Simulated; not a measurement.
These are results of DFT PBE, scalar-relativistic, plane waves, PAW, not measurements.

Plane waves to 420 eV, a k mesh through Γ of 14×14×12 on the computed 3-atom cell and Gaussian smearing (0.10 eV); no spin polarisation.

```
Ta Be B
1.0
     3.19908   -0.09750   -0.00234
    -1.68397    2.87904   -0.02484
    -0.00234   -0.02999    3.20501
Ta Be B
1 1 1
Direct
  0.32365 0.65492 0.04625
  0.68064 0.36570 0.50795
  0.99571 0.97938 0.44580
```

(1) Is this geometry at equilibrium? Which atom feels the largest force?

(2) Give all forces and the stress.

Spin–orbit coupling is left out, which can shift energies with elements as heavy as these.

Answers

(1) It isn't. Atom 1 (Ta) feels (0.59, 0.52, -3.43) eV/Å, 3.519 eV/Å in size.

(2)
```
atom Fx Fy Fz
 Ta1   0.594   0.522  -3.429
 Be2  -0.103  -2.309   1.093
  B3  -0.491   1.787   2.336
```
Stress (GPa, compression positive):
```
22.72 14.87  0.64
14.87 12.44  3.17
 0.64  3.17 20.19
```

The PBE single point behind this (3 atoms in its input) needed 44 s (wall time) on one thread (processor not recorded). The program was a development build.
